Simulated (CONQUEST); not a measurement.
# La3In under changes of volume

One of the cells (33.358 Å³/atom); the others are scaled copies at fixed shape and fractional positions:

```
La In
1.0
     5.11000    0.00000    0.00000
     0.00000    5.11000    0.00000
     0.00000    0.00000    5.11000
La In
3 1
Direct
  0.00000 0.50000 0.50000
  0.50000 0.00000 0.50000
  0.50000 0.50000 0.00000
  0.00000 0.00000 0.00000
```

```yaml
Program: CONQUEST 1.3
Functional: PBE
Potentials_or_basis: PseudoDojo NC PBE, DZP, grid of 48 × 48 × 48 points
k_mesh: 5 × 5 × 5
Occupations: fermi-dirac, width 0.05 eV
Spin: no spin polarisation
```

```csv
volume (Å³/atom),energy over the lowest point (meV/atom),pressure (GPa)
31.357,43.90,4.7
32.024,26.31,3.7
32.691,?,?
33.358,5.97,1.6
34.025,0.96,0.8
34.693,0.00,-0.3
35.360,2.90,-0.9
```

What does the run at 32.691 Å³/atom give?

Energy over the lowest point 13.84 meV/atom; pressure 2.3 GPa.

Worked out: A Birch-Murnaghan fit of order 3 (a polynomial in V^(-2/3)) to the other rows has its minimum at 34.52 Å³/atom with B0 = V·E''(V) = 43 GPa and B' = 2.9. It gives 13.97 meV/atom at 32.691 Å³/atom, against the run's 13.84, and -dE/dV = 2.5 GPa, against 2.3.

Energies are extrapolated to zero smearing.

Caveats: the basis of atomic orbitals isn't converged, which shifts pressures, moduli and gaps.

Timing: 7 timed runs behind this (PBE equation of state) needed 71 to 87 s of wall time each (median 81 s), on one thread of AMD EPYC 7B13 (Zen 3). Launch command: `OMP_NUM_THREADS=1 Conquest`. The hosts were shared with other jobs.
